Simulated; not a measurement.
## Pressure coefficients of NaScSe2

```cif
data_structure
_symmetry_space_group_name_H-M 'R-3m:H'
_symmetry_Int_Tables_number 166
_cell_length_a 3.9191
_cell_length_b 3.9191
_cell_length_c 20.7080
_cell_angle_alpha 90.000
_cell_angle_beta 90.000
_cell_angle_gamma 120.000
_cell_volume 275.45
loop_
_atom_site_label
_atom_site_type_symbol
_atom_site_symmetry_multiplicity
_atom_site_Wyckoff_symbol
_atom_site_fract_x
_atom_site_fract_y
_atom_site_fract_z
_atom_site_occupancy
Na1 Na 3 a 0.00000 0.00000 0.00000 1
Sc1 Sc 3 b 0.33333 0.66667 0.16667 1
Se1 Se 6 c 0.00000 0.00000 0.23958 1
```

The runs use the primitive cell with vectors (1.960, 1.131, 6.903), (-1.960, 1.131, 6.903), (0.000, -2.263, 6.903) Å, to which the k mesh refers.

The cell is COD entry 7062019, as deposited and not checked against the literature; nothing was relaxed.

The calculation used DFT, PBEsol, all-electron LAPW, scalar-relativistic.

Numerical set-up: a Γ-centred 7×7×7 k mesh, Fermi–Dirac smearing of 0.02 eV, basis error target 1 meV/atom, no spin polarisation.

The cell is scaled evenly with fractional coordinates held. Semilocal gaps are too small, but their slopes usually carry over better; a slope of a few tenths of an eV per unit of ln V is near zero and can change sign within a few per cent of volume.

| V/V(cell) | P (GPa) | gap on the k mesh (eV) |
| --- | --- | --- |
| 0.9400 | 2.53 | 1.142 |
| 0.9600 | 1.12 | 1.176 |
| 0.9800 | -0.16 | 1.207 |
| 0.9900 | -0.75 | 1.221 |
| 1.0000 | -1.30 | 1.234 |
| 1.0100 | -1.83 | 1.246 |
| 1.0200 | -2.34 | 1.257 |
| 1.0400 | -3.27 | 1.278 |

Q: From the rows at 0.9900 and 1.0100, what is the bulk modulus at the cell's volume?

A: B = −ΔP/Δln V = −[(-1.83) − (-0.75)]/0.02000 = 54.0 GPa.

Q: What are the gap's volume deformation potential and pressure coefficient?

A: dEg/dln V = (1.246 − 1.221)/0.02000 = 1.25 eV, and dEg/dP = −(dEg/dln V)/B = -23 meV/GPa: pressure narrows the gap.

Q: Predict the row at V/V(cell) = 1.0600. How far is a linear estimate of P off?

A: P = -4.10 GPa, gap 1.295 eV. The linear estimate P(cell) − B ln(V/V(cell)) = -4.45 GPa misses by 0.35 GPa, since the modulus falls on expansion.

Cost: 9 timed runs behind this (inputs of 4 atoms) took 22 to 32 s of wall time each (median 30 s), on one thread of Intel Xeon 6975P-C (Granite Rapids) or Intel Xeon Platinum 8488C (Sapphire Rapids). Launch command: `dft run input.yaml --threads 1 --pin off --max-ram 4096MiB --backend cpu --events-out ev --progress --plain --runs-dir out`. The hosts were shared with other jobs. The program was a development build.
